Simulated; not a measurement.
# AlP: one candidate structure, part 2 of 2

Aim: relax AlP from this start, CrB type (Cmcm, No. 63), and see where it ends.

DFT PBE, scalar-relativistic, plane waves, PAW.

## 4. Coarse relaxation (candidate A)

input.yaml reads:

```yaml
crystal:
  lattice:
    - [1.7857605127, -6.8980193527, 0.0]
    - [1.7857605127, 6.8980193527, 0.0]
    - [0.0, 0.0, 3.3045382375]
  atoms:
    - { symbol: Al, position: [0.8180316338, 0.1819683662, 0.25] }
    - { symbol: Al, position: [0.1819683662, 0.8180316338, 0.75] }
    - { symbol: P, position: [0.6382806047, 0.3617193953, 0.25] }
    - { symbol: P, position: [0.3617193953, 0.6382806047, 0.75] }
basis:
  ecutwfc: 420
kpoints:
  mp_grid: { grid: [6, 6, 6] }
hamiltonian:
  xc: pbe
scf:
  occupations: { method: gaussian, width: 0.1 }
  lower_state_search: "off"
output:
  forces: true
  stress: true
  eigenvalues: true
relax:
  adjacent_minimum: "off"
  f_tol: 0.04
  max_steps: 70
  cell: { stress_tol: 0.4 }
```

Launch:

```sh
> dft run input.yaml --threads 1 --pin off --max-ram 2560MiB --backend cpu --events-out ev --progress --plain --runs-dir out
```

Log (excerpt; [...] marks lines left out):

```text
Warning: RAYON_NUM_THREADS=1 ignored (pool sized by the plan → 1); use --threads N
[...]
Pseudopotentials: kind: paw
Pseudopotential: Al, paw, valence charge 3, recommended cutoff 420 eV (normal), Al.paw
Pseudopotential: P, paw, valence charge 5, recommended cutoff 420 eV (normal), P.paw
Functional definition: PBE
[...]
Crystal: 4 atoms, lattice volume = 81.412 Å³
Basis set: ecut = 420 eV, 1577 PW (Γ), exchange–correlation on 96×96×48 points (8 copies of the dense FFT grid, shifted against one another)
Bands: 12, of which v1, the nominal top of the filled ones, is band 8 counted from 1 (7 counted from 0)
Symmetry: 8 space group operations
Space group: Cmcm (ITA 63), of the structure as read, at distance tolerance 4.3e-5 Å
k-points: 52 of 216
[...]
SCF iter   1: F=—  HF=-2587.128766 eV  |F-HF|=—  |Δ(HF+E_count)|=         —  Δρ=4.91e-3  dr2=5.45e-2  ethr=1.77e-3  ⟨swp⟩=6.8  Hψ=4803  notcnv=0
[...]
       -0.000000      -0.000000      -0.131782
  P = ⅓ Tr σ = -0.0389 GPa (-0.389 kbar)
--- Band table (eV; the first three rows and the last of 52) ---
  k-point 0: bands = ["-7.3005", "-5.4767", "0.2440", "3.6259", "3.9148", "4.4160", "4.9198", "5.3087", "6.6884", "7.8606", "8.0918", "9.6007"]
[...]
--- Relaxed structure (2 steps of the walk, 2 accepted, 1 SCFs on fresh bases) ---
  F+E_penalty+E_count = -2587.12124792 eV   max|allowed force component| = 2.185e-2 eV/Å   (the final SCF, on the basis selected at the relaxed cell)
  cell:  # Å, volume = 81.9747 Å³
    - [1.7414986924367433, -6.879001415364122, 1.217526718566459e-34]
    - [1.7414986924367433, 6.879001415364122, 2.750161808990245e-34]
    - [-5.139527306371064e-34, 3.6710909331221887e-35, 3.4213800506517877]
  atoms:
    - { symbol: Al, position: [0.8186713075863858, 0.18132869241361432, 0.25] }
    - { symbol: Al, position: [0.18132869241361432, 0.8186713075863858, 0.7499999999999999] }
    - { symbol: P, position: [0.6390123684470126, 0.3609876315529877, 0.25] }
    - { symbol: P, position: [0.3609876315529877, 0.6390123684470126, 0.7499999999999999] }
```

It took 14 s on 1 thread of Intel Xeon Platinum 8259CL at 2.50GHz (Skylake/Cascade Lake), shared host; peak memory 0.45 GiB.

Step by step:

| step | E - E(step 1) (eV/cell) | largest force component (eV/Å) | pressure (GPa) | volume (Å³) |
| --- | --- | --- | --- | --- |
| 1 | 0.0000 | 0.0888 | 0.14 | 81.41 |
| 2 | -0.0034 | 0.0219 | -0.05 | 81.97 |
| 3 | -0.0038 | 0.0219 | -0.04 | 81.97 |

Step 1 is the start. Step 3 repeats the geometry before it on a plane-wave basis chosen anew for that cell, so its energy need not be comparable with the rows above.

Lengths and angles in the start's conventional setting:

|  | before | after | change |
| --- | --- | --- | --- |
| a (Å) | 3.572 | 3.483 | -2.5 % |
| b (Å) | 13.796 | 13.758 | -0.3 % |
| c (Å) | 3.305 | 3.421 | +3.5 % |
| volume (Å³/atom) | 20.35 | 20.49 | +0.7 % |
| shortest distance (Å) | 2.480 | 2.472 | -0.3 % |
| space group (0.01 Å) | Cmcm | Cmcm | same |

The run keeps the 8 symmetry operations of the start, so it could not have lowered the symmetry.

## 5. Relaxing cell and atoms (candidate A)

input.yaml reads:

```yaml
crystal:
  lattice:
    - [1.7414986924, -6.8790014154, 0.0]
    - [1.7414986924, 6.8790014154, 0.0]
    - [0.0, 0.0, 3.4213800507]
  atoms:
    - { symbol: Al, position: [0.8186713076, 0.1813286924, 0.75] }
    - { symbol: Al, position: [0.1813286924, 0.8186713076, 0.25] }
    - { symbol: P, position: [0.6390123684, 0.3609876316, 0.75] }
    - { symbol: P, position: [0.3609876316, 0.6390123684, 0.25] }
basis:
  ecutwfc: 420
kpoints:
  mp_grid: { grid: [14, 14, 14] }
hamiltonian:
  xc: pbe
scf:
  occupations: { method: gaussian, width: 0.1 }
output:
  forces: true
  stress: true
  eigenvalues: true
relax:
  adjacent_minimum: "off"
  f_tol: 0.01
  max_steps: 80
  cell: { stress_tol: 0.05 }
```

Launch:

```sh
> dft run input.yaml --threads 1 --pin off --max-ram 2560MiB --backend cpu --events-out ev --progress --plain --runs-dir out
```

Log:

```text
Warning: RAYON_NUM_THREADS=1 ignored (pool sized by the plan → 1); use --threads N
basis.fft_grid_basis auto: the FFT boxes are laid along the combinations [[1, 1, 0], [0, 1, 0], [0, 0, 1]] of the cell's own vectors, 3.483, 7.096 and 3.421 Å long. The dense box has 24×48×24 points. Along the cell's own vectors, as sized, it would have 48×48×24, 2.00 times as many. Of the 8 symmetry operations that the crystal satisfies within crystal.symmetry.tolerance (time reversal apart; of a slab, those that keep its plane) the dense box along the cell's own vectors carries 8, and the one as laid loses 4 of those. basis.fft_grid_basis: typed keeps the cell's own vectors: state it where this run's energies or levels are differenced outside the engine with another run's, or held beside a run that keeps those vectors.
[... 9 set-up lines as earlier in the session ...]
Crystal: 4 atoms, lattice volume = 81.975 Å³
Basis set: ecut = 420 eV, 1609 PW (Γ), FFT grids on a1+a2, a2, a3, exchange–correlation on 48×96×48 points (8 copies of the dense FFT grid, shifted against one another)
Bands: 12, of which v1, the nominal top of the filled ones, is band 8 counted from 1 (7 counted from 0)
[... 2 set-up lines as earlier in the session ...]
k-points: 456 of 2744
[... 8 set-up lines as earlier in the session ...]
SCF iter   1: F=—  HF=-2587.176821 eV  |F-HF|=—  |Δ(HF+E_count)|=         —  Δρ=3.98e-3  dr2=4.64e-2  ethr=1.77e-3  ⟨swp⟩=6.8  Hψ=42404  notcnv=0
preconditioner: auto → LDOS  [metal: Δε(μ)=0.003 eV  Ē_g=8.065 eV  σ=0.100 eV  W_gap=0.01  n_scr=14 (ndim 8)  ℏωp=16.4 eV  f_vac=0.010  D(μ)=1.61/eV (n_scr^D=10)  β→1.0]
SCF iter   2: F=—  HF=-2587.184003 eV  |F-HF|=—  |Δ(HF+E_count)|=   7.18e-3  Δρ=4.65e-3  dr2=7.99e-2  ethr=2.90e-4  ⟨swp⟩=2.7  Hψ=13112  notcnv=0  defer=4
SCF iter   3: F=—  HF=-2587.168175 eV  |F-HF|=—  |Δ(HF+E_count)|=   1.58e-2  Δρ=9.59e-4  dr2=2.38e-3  ethr=2.90e-4  ⟨swp⟩=2.0  Hψ=8153  notcnv=0  defer=4
SCF iter   4: F=—  HF=-2587.167839 eV  |F-HF|=—  |Δ(HF+E_count)|=   3.36e-4  Δρ=1.05e-4  dr2=8.98e-6  ethr=1.49e-5  ⟨swp⟩=2.0  Hψ=7571  notcnv=0  defer=4
SCF iter   5: F=—  HF=-2587.167911 eV  |F-HF|=—  |Δ(HF+E_count)|=   7.17e-5  Δρ=1.51e-5  dr2=2.43e-7  ethr=5.61e-8  ⟨swp⟩=2.1  Hψ=9292  notcnv=0  defer=1
SCF iter   6: F=-2587.167911 eV  HF=-2587.167911 eV  |F-HF|=7.78e-9  |Δ(HF+E_count)|=   1.65e-7  Δρ=2.57e-6  dr2=5.01e-9  ethr=6.25e-10  ⟨swp⟩=8.2  Hψ=32393  notcnv=0
SCF 1 converged in 6 iterations: F = -2587.167911 eV  dr2 = 5.01e-9
relax step   1: F+E_penalty+E_count = -2587.16791094 eV  Δ(F+E_penalty+E_count) = +0.000e0 eV  max|allowed force component| = 3.759e-2 eV/Å  Δτ_max = 0.0000 Å  P = -0.076 GPa  Ω = 81.975 Å³  (6 SCF iters, dr2 threshold 1.00e-7 eV, accepted)
Crystal: 4 atoms, lattice volume = 82.177 Å³
[... 2 set-up lines as earlier in the session ...]
iter 1 solved again at ethr=4.23e-6 eV; its pass at ethr=3.10e-3 eV (dr2=6.78e-4 eV) is discarded
SCF iter   1: F=—  HF=-2587.169724 eV  |F-HF|=—  |Δ(HF+E_count)|=         —  Δρ=9.44e-4  dr2=5.72e-4  ethr=4.23e-6  ⟨swp⟩=2.8  Hψ=46781  notcnv=0
preconditioner: auto → LDOS  [metal: Δε(μ)=0.002 eV  Ē_g=8.088 eV  σ=0.100 eV  W_gap=0.01  n_scr=14 (ndim 8)  ℏωp=16.4 eV  f_vac=0.013  D(μ)=1.72/eV (n_scr^D=10)  β→1.0]
SCF iter   2: F=—  HF=-2587.169685 eV  |F-HF|=—  |Δ(HF+E_count)|=   3.85e-5  Δρ=2.47e-4  dr2=1.65e-4  ethr=3.58e-6  ⟨swp⟩=2.5  Hψ=8422  notcnv=0
SCF iter   3: F=—  HF=-2587.169737 eV  |F-HF|=—  |Δ(HF+E_count)|=   5.14e-5  Δρ=1.45e-4  dr2=6.98e-5  ethr=1.03e-6  ⟨swp⟩=2.2  Hψ=8150  notcnv=0
SCF iter   4: F=—  HF=-2587.169723 eV  |F-HF|=—  |Δ(HF+E_count)|=   1.36e-5  Δρ=4.71e-5  dr2=5.00e-6  ethr=4.36e-7  ⟨swp⟩=2.6  Hψ=7908  notcnv=0
SCF iter   5: F=-2587.169722 eV  HF=-2587.169722 eV  |F-HF|=1.77e-7  |Δ(HF+E_count)|=   9.55e-7  Δρ=1.12e-5  dr2=2.53e-7  ethr=2.50e-9  ⟨swp⟩=5.2  Hψ=31954  notcnv=0
SCF 2 converged in 5 iterations: F = -2587.169722 eV  dr2 = 2.53e-7
relax step   2: F+E_penalty+E_count = -2587.16972207 eV  Δ(F+E_penalty+E_count) = -1.811e-3 eV  max|allowed force component| = 1.910e-2 eV/Å  Δτ_max = 0.0069 Å  P = -0.024 GPa  Ω = 82.177 Å³  energy of the carried Pulay correction = -3.639e-5 eV  (5 SCF iters, dr2 threshold 4.00e-7 eV, accepted)
Crystal: 4 atoms, lattice volume = 82.407 Å³
Basis set: ecut = 420 eV, 1617 PW (Γ), FFT grids on a1+a2, a2, a3, exchange–correlation on 48×96×48 points (8 copies of the dense FFT grid, shifted against one another)
iter 1 solved again at ethr=1.25e-6 eV; its pass at ethr=3.10e-3 eV (dr2=2.00e-4 eV) is discarded
SCF iter   1: F=—  HF=-2587.169937 eV  |F-HF|=—  |Δ(HF+E_count)|=         —  Δρ=5.14e-4  dr2=1.68e-4  ethr=1.25e-6  ⟨swp⟩=3.2  Hψ=46321  notcnv=0
preconditioner: auto → LDOS  [metal: Δε(μ)=0.003 eV  Ē_g=8.087 eV  σ=0.100 eV  W_gap=0.02  n_scr=14 (ndim 8)  ℏωp=16.4 eV  f_vac=0.014  D(μ)=1.72/eV (n_scr^D=10)  β→1.0]
SCF iter   2: F=—  HF=-2587.169924 eV  |F-HF|=—  |Δ(HF+E_count)|=   1.28e-5  Δρ=1.36e-4  dr2=4.37e-5  ethr=1.05e-6  ⟨swp⟩=2.5  Hψ=9210  notcnv=0
SCF iter   3: F=—  HF=-2587.169995 eV  |F-HF|=—  |Δ(HF+E_count)|=   7.15e-5  Δρ=6.17e-5  dr2=1.18e-5  ethr=2.73e-7  ⟨swp⟩=2.2  Hψ=8071  notcnv=0
SCF iter   4: F=—  HF=-2587.169993 eV  |F-HF|=—  |Δ(HF+E_count)|=   2.41e-6  Δρ=1.37e-5  dr2=1.84e-7  ethr=7.36e-8  ⟨swp⟩=2.0  Hψ=7562  notcnv=0
SCF iter   5: F=-2587.169993 eV  HF=-2587.169993 eV  |F-HF|=1.92e-9  |Δ(HF+E_count)|=   1.19e-8  Δρ=3.26e-6  dr2=9.91e-9  ethr=2.58e-10  ⟨swp⟩=6.9  Hψ=30394  notcnv=0
SCF 3 converged in 5 iterations: F = -2587.169993 eV  dr2 = 9.91e-9
relax step   3: F+E_penalty+E_count = -2587.16999307 eV  Δ(F+E_penalty+E_count) = -2.710e-4 eV  max|allowed force component| = 6.033e-3 eV/Å  Δτ_max = 0.0074 Å  P = -0.003 GPa  Ω = 82.407 Å³  energy of the carried Pulay correction = -7.779e-5 eV  (5 SCF iters, dr2 threshold 4.13e-8 eV, accepted)
Crystal: 4 atoms, lattice volume = 82.433 Å³
iter 1 solved again at ethr=2.31e-7 eV; its pass at ethr=3.10e-3 eV (dr2=3.70e-5 eV) is discarded
SCF iter   1: F=—  HF=-2587.169959 eV  |F-HF|=—  |Δ(HF+E_count)|=         —  Δρ=2.18e-4  dr2=3.20e-5  ethr=2.31e-7  ⟨swp⟩=2.8  Hψ=45951  notcnv=0
preconditioner: auto → LDOS  [metal: Δε(μ)=0.005 eV  Ē_g=8.088 eV  σ=0.100 eV  W_gap=0.03  n_scr=14 (ndim 8)  ℏωp=16.4 eV  f_vac=0.014  D(μ)=1.73/eV (n_scr^D=10)  β→1.0]
SCF iter   2: F=—  HF=-2587.170031 eV  |F-HF|=—  |Δ(HF+E_count)|=   7.18e-5  Δρ=5.84e-5  dr2=5.94e-6  ethr=2.00e-7  ⟨swp⟩=2.7  Hψ=9266  notcnv=0
SCF iter   3: F=—  HF=-2587.170029 eV  |F-HF|=—  |Δ(HF+E_count)|=   1.71e-6  Δρ=2.96e-5  dr2=3.04e-6  ethr=3.71e-8  ⟨swp⟩=2.7  Hψ=9023  notcnv=0
SCF iter   4: F=—  HF=-2587.170029 eV  |F-HF|=—  |Δ(HF+E_count)|=   5.38e-7  Δρ=1.05e-5  dr2=1.60e-7  ethr=1.90e-8  ⟨swp⟩=2.1  Hψ=7321  notcnv=0
SCF iter   5: F=—  HF=-2587.170029 eV  |F-HF|=—  |Δ(HF+E_count)|=   1.74e-8  Δρ=2.81e-6  dr2=1.25e-8  ethr=1.00e-9  ⟨swp⟩=2.3  Hψ=8417  notcnv=0
SCF iter   6: F=-2587.170029 eV  HF=-2587.170029 eV  |F-HF|=7.82e-11  |Δ(HF+E_count)|=  2.40e-10  Δρ=3.58e-7  dr2=2.13e-10  ethr=5.11e-11  ⟨swp⟩=5.9  Hψ=24334  notcnv=0
SCF 4 converged in 6 iterations: F = -2587.170029 eV  dr2 = 2.13e-10
relax step   4: F+E_penalty+E_count = -2587.17002866 eV  Δ(F+E_penalty+E_count) = -3.559e-5 eV  max|allowed force component| = 3.334e-3 eV/Å  Δτ_max = 0.0027 Å  P = +0.025 GPa  Ω = 82.433 Å³  energy of the carried Pulay correction = -8.246e-5 eV  (6 SCF iters, dr2 threshold 8.18e-9 eV, accepted)
Initial wavefunctions: pseudopotential atomic-orbital guess (no wavefunctions were taken with the density)
iter 1 solved again at ethr=1.34e-6 eV; its pass at ethr=3.10e-3 eV (dr2=2.14e-4 eV) is discarded
SCF iter   1: F=—  HF=-2587.170075 eV  |F-HF|=—  |Δ(HF+E_count)|=         —  Δρ=1.20e-5  dr2=1.65e-8  ethr=1.34e-6  ⟨swp⟩=3.2  Hψ=58324  notcnv=0
eigensolver tolerance schedule: the retry pair's looser diagonalisation over-reported the residual by 13000.04 of it (diagonalisation noise at an unbounded share of the residual, at the tolerance the schedule requests for it); recorded, not acted on — ethr = c·dr2/N_el stays at c = 1.0e-1
preconditioner: auto → LDOS  [metal: Δε(μ)=0.005 eV  Ē_g=8.089 eV  σ=0.100 eV  W_gap=0.03  n_scr=14 (ndim 8)  ℏωp=16.4 eV  f_vac=0.013  D(μ)=1.74/eV (n_scr^D=10)  β→1.0]
SCF iter   2: F=—  HF=-2587.170147 eV  |F-HF|=—  |Δ(HF+E_count)|=   7.21e-5  Δρ=3.68e-6  dr2=2.22e-8  ethr=1.03e-10  ⟨swp⟩=3.2  Hψ=13033  notcnv=0
SCF iter   3: F=—  HF=-2587.170147 eV  |F-HF|=—  |Δ(HF+E_count)|=   2.50e-9  Δρ=1.52e-6  dr2=3.28e-9  ethr=1.03e-10  ⟨swp⟩=2.0  Hψ=7550  notcnv=0
SCF iter   4: F=—  HF=-2587.170147 eV  |F-HF|=—  |Δ(HF+E_count)|=  2.06e-10  Δρ=5.87e-7  dr2=3.28e-10  ethr=2.05e-11  ⟨swp⟩=2.0  Hψ=7567  notcnv=0
SCF iter   5: F=-2587.170147 eV  HF=-2587.170147 eV  |F-HF|=4.55e-12  |Δ(HF+E_count)|=  2.46e-11  Δρ=1.30e-7  dr2=1.58e-11  ethr=1.00e-12  ⟨swp⟩=4.4  Hψ=29651  notcnv=0
SCF 5 converged in 5 iterations: F = -2587.170147 eV  dr2 = 1.58e-11
relax step   5: F+E_penalty+E_count = -2587.17014719 eV  Δ(F+E_penalty+E_count) = -1.185e-4 eV  max|allowed force component| = 3.322e-3 eV/Å  Δτ_max = 0.0000 Å  P = +0.028 GPa  Ω = 82.433 Å³  stress off target by 4.54e-2 GPa  SCF on the basis re-selected at this cell (its energy is not comparable with the rows above)  (5 SCF iters)
basis re-selected at this cell: Δ(F+E_penalty+E_count) = -1.185e-4 eV, ΔP = +0.003 GPa vs the last step (what re-selecting the basis moved, of the pressure what is left beyond the Pulay correction that the steps carried, after the strain that the cell walked since its last selection, with what the two solves' SCF thresholds leave and, on support functions, any second-order correction that the steps lacked; it is no measure of the basis error at this ecutwfc). This SCF's stress stands 4.54e-2 GPa from its target on what of the cell is left free (relax.cell.stress_tol is 5.00e-2 GPa) and its largest allowed force component is 3.32e-3 eV/Å (relax.f_tol is 1.00e-2 eV/Å): within both
SCF converged after 5 iterations
Free energy (F): -2587.170147 eV
Harris-Foulkes:  -2587.170147 eV  (|F-HF|=4.55e-12)
Internal energy: -2587.161471 eV  (E = F + TS)
E sigma→0 (E₀):  -2587.165809 eV
Entropy (-TS):   -0.008676 eV (-2.169 meV/atom)
Fermi energy:    5.291284 eV
--- Per-component energies (eV) ---
  E_band       = 6.968488
  E_kinetic    = 186.894299
  E_local      = -245.704956  (includes V_loc(G=0)·N_el)
  E_nonlocal   = 88.059538
  E_hartree    = 89.769071
  E_xc         = -202.591516
  E_vxc        = -179.630469  (∫ρ·V_xc dr)
  E_paw        = -2073.179409  (= ΣΔE_a)
  E_vpaw       = -22.188032  (= ΣTr[D̂ρ^β])
  E_aug_tail   = 0.000002  (compensation charges beyond the density's cutoff)
  E_ewald      = -430.408500
  E_smearing   = -0.008676  (= −TS)
  E_closure    = 0.000000  (closes the sum)
  Σ components = -2587.170147   (vs F -2587.170147, Δ=0.00e0)
--- Forces (eV/Å), atoms counted from 1 ---
  atom   1  Al     0.00000000    -0.00332198     0.00000000
  atom   2  Al     0.00000000     0.00332198    -0.00000000
  atom   3  P      0.00000000     0.00154976     0.00000000
  atom   4  P      0.00000000    -0.00154976    -0.00000000
  max |Σ_I F_I| component: 4.34e-19 eV/Å
--- Stress (GPa, compression-positive) ---
        0.020593      -0.000000      -0.000000
       -0.000000       0.045387      -0.000000
       -0.000000      -0.000000       0.017307
  P = ⅓ Tr σ = 0.0278 GPa (0.278 kbar)
--- Band table (eV; the first three rows and the last of 456) ---
  k-point 0: bands = ["-7.3412", "-5.5089", "0.2304", "3.6669", "3.7608", "4.3396", "5.0556", "5.0901", "6.6350", "7.8318", "8.0384", "9.5719"]
  k-point 1: bands = ["-7.2866", "-5.4655", "0.2781", "2.9565", "3.8069", "4.5824", "4.6116", "5.0914", "6.8836", "8.1687", "8.3822", "9.6215"]
  k-point 2: bands = ["-7.1240", "-5.3398", "0.4147", "1.8395", "3.5765", "3.9436", "4.7655", "5.1945", "7.2234", "8.6823", "9.3966", "9.7640"]
  k-point 455: bands = ["-5.1030", "-5.1030", "-1.2311", "-1.2311", "3.4004", "3.4004", "5.4901", "5.4901", "7.9133", "7.9133", "9.4683", "9.4683"]
--- Relaxed structure (4 steps of the walk, 4 accepted, 1 SCFs on fresh bases) ---
  F+E_penalty+E_count = -2587.17014719 eV   max|allowed force component| = 3.322e-3 eV/Å   (the final SCF, on the basis selected at the relaxed cell)
  cell:  # Å, volume = 82.4329 Å³
    - [1.7245832992625696, -6.908888422564475, 0.0]
    - [1.7245832992625696, 6.908888422564475, 0.0]
    - [0.0, 0.0, 3.4592220213032663]
  atoms:
    - { symbol: Al, position: [0.8184644158787959, 0.18153558412120413, 0.75] }
    - { symbol: Al, position: [0.18153558412120413, 0.8184644158787959, 0.25] }
    - { symbol: P, position: [0.6400433687096312, 0.3599566312903688, 0.75] }
    - { symbol: P, position: [0.3599566312903688, 0.6400433687096312, 0.25] }
```

Run time: 3.8 min. Hardware: 1 thread of Intel Xeon Platinum 8259CL at 2.50GHz (Skylake/Cascade Lake), shared host; peak memory 0.76 GiB.

The steps of the relaxation:

| step | E - E(step 1) (eV/cell) | largest force component (eV/Å) | pressure (GPa) | volume (Å³) |
| --- | --- | --- | --- | --- |
| 1 | 0.0000 | 0.0376 | -0.08 | 81.97 |
| 2 | -0.0018 | 0.0191 | -0.02 | 82.18 |
| 3 | -0.0021 | 0.0060 | 0.00 | 82.41 |
| 4 | -0.0021 | 0.0033 | 0.03 | 82.43 |
| 5 | -0.0022 | 0.0033 | 0.03 | 82.43 |

Step 1 is the start. Step 5 repeats the geometry before it on a plane-wave basis chosen anew for that cell, so its energy need not be comparable with the rows above.

Lengths and angles in the start's conventional setting:

|  | before | after | change |
| --- | --- | --- | --- |
| a (Å) | 3.483 | 3.449 | -1.0 % |
| b (Å) | 13.758 | 13.818 | +0.4 % |
| c (Å) | 3.421 | 3.459 | +1.1 % |
| volume (Å³/atom) | 20.49 | 20.61 | +0.6 % |
| shortest distance (Å) | 2.472 | 2.465 | -0.3 % |
| space group (0.01 Å) | Cmcm | Cmcm | same |

The run keeps the 8 symmetry operations of the start, so it could not have lowered the symmetry.

## 6. Changing settings: xc rpbe, occupations.method fermi_dirac, occupations.width 0.001

input.yaml reads:

```yaml
crystal:
  lattice:
    - [1.7245832993, -6.9088884226, 0.0]
    - [1.7245832993, 6.9088884226, 0.0]
    - [0.0, 0.0, 3.4592220213]
  atoms:
    - { symbol: Al, position: [0.8184644159, 0.1815355841, 0.75] }
    - { symbol: Al, position: [0.1815355841, 0.8184644159, 0.25] }
    - { symbol: P, position: [0.6400433687, 0.3599566313, 0.75] }
    - { symbol: P, position: [0.3599566313, 0.6400433687, 0.25] }
basis:
  ecutwfc: 420
kpoints:
  mp_grid: { grid: [14, 14, 14] }
hamiltonian:
  xc: rpbe
scf:
  occupations: { method: fermi_dirac, width: 0.001 }
output:
  forces: true
  eigenvalues: true
  stress: true
```

Launch:

```sh
> dft run input.yaml --threads 1 --pin off --max-ram 2560MiB --backend cpu --events-out ev --progress --plain --runs-dir out
```

Log (excerpt; [...] marks lines left out):

```text
Warning: RAYON_NUM_THREADS=1 ignored (pool sized by the plan → 1); use --threads N
[...]
[... 3 set-up lines as earlier in the session ...]
Functional definition: RPBE
[...]
Crystal: 4 atoms, lattice volume = 82.433 Å³
Basis set: ecut = 420 eV, 1617 PW (Γ), FFT grids on a1+a2, a2, a3, exchange–correlation on 48×96×48 points (8 copies of the dense FFT grid, shifted against one another)
Bands: 12, of which v1, the nominal top of the filled ones, is band 8 counted from 1 (7 counted from 0)
[... 1 set-up line as earlier in the session ...]
Space group: Cmcm (ITA 63), of the structure as read, at distance tolerance 4.4e-5 Å
k-points: 456 of 2744
[...]
SCF iter   1: F=—  HF=-2599.588791 eV  |F-HF|=—  |Δ(HF+E_count)|=         —  Δρ=4.19e-3  dr2=4.54e-2  ethr=1.77e-3  ⟨swp⟩=7.7  Hψ=44968  notcnv=0
[...]
SCF iter   6: F=-2599.580635 eV  HF=-2599.580635 eV  |F-HF|=4.65e-8  |Δ(HF+E_count)|=   1.05e-6  Δρ=7.67e-6  dr2=8.75e-8  ethr=6.25e-10  ⟨swp⟩=5.0  Hψ=28938  notcnv=0
[...]
SCF converged after 6 iterations
Free energy (F): -2599.580635 eV
[...]
E sigma→0 (E₀):  -2599.580631 eV
Entropy (-TS):   -0.000008 eV (-0.002 meV/atom)
Fermi energy:    5.376053 eV
[...]
--- Forces (eV/Å), atoms counted from 1 ---
  atom   1  Al     0.00000000     0.00130954     0.00000000
  atom   2  Al    -0.00000000    -0.00130954     0.00000000
  atom   3  P     -0.00000000     0.05239710     0.00000000
  atom   4  P      0.00000000    -0.05239710     0.00000000
[...]
--- Stress (GPa, compression-positive) ---
        1.644101      -0.000000      -0.000000
       -0.000000       1.338614      -0.000000
       -0.000000      -0.000000       1.467271
  P = ⅓ Tr σ = 1.4833 GPa (14.833 kbar)
--- Band table (eV; the first three rows and the last of 456) ---
  k-point 0: bands = ["-7.2333", "-5.4037", "0.3480", "3.7714", "3.8653", "4.4528", "5.1608", "5.1928", "6.7972", "8.0533", "8.1341", "9.7935"]
[...]
```

Run time: 34 s. Hardware: 1 thread of Intel Xeon Platinum 8259CL at 2.50GHz (Skylake/Cascade Lake), shared host; peak memory 0.69 GiB.

```
    run     ending   energy change  pressure (GPa)  gap (eV)  force (eV/Å)  cycles     time
 step 5  converged               -             0.0      0.00          0.00       -  3.8 min
variant  converged  not comparable             1.5      0.00          0.05       6     34 s
```

A change of functional puts the total energy on another scale; the pressure goes from 0.0 to 1.5 GPa and the largest force goes from 0.00 to 0.05 eV/Å. The smearing changed too.

## 7. What came out

The summary covers parts 1 to 2.

Formation energies count from the elements, computed with the same settings in runs not shown here.

Rows marked E are candidates relaxed earlier by the same steps.

| candidate | start | space group at the end | atoms | volume (Å³/atom) | energy above the lowest (meV/atom) | gap on the mesh (eV) | formation energy (eV/atom) |
| --- | --- | --- | --- | --- | --- | --- | --- |
| E1 | structure listed in a database for this formula (F-43m, No. 216) | F-43m | 2 | 20.88 | 0.0 | 1.63 | -0.633 |
| E2 | structure listed in a database for this formula (P6_3mc, No. 186) | P6_3mc | 4 | 20.88 | 3.4 | 1.96 | -0.629 |
| A | CrB type (Cmcm, No. 63) | Cmcm | 4 | 20.61 | 430.2 | 0.00 | -0.202 |

**Reading.** E1 (F-43m) is lowest, 3 meV/atom under E2. Other structures, not tried here, may lie lower. With -0.63 eV/atom the lowest lies under the elements, which doesn't yet make it stable against other compounds of them.

The gaps are Kohn-Sham values of a semilocal functional, not quasiparticle or optical gaps. Such gaps usually fall short of the measured ones.
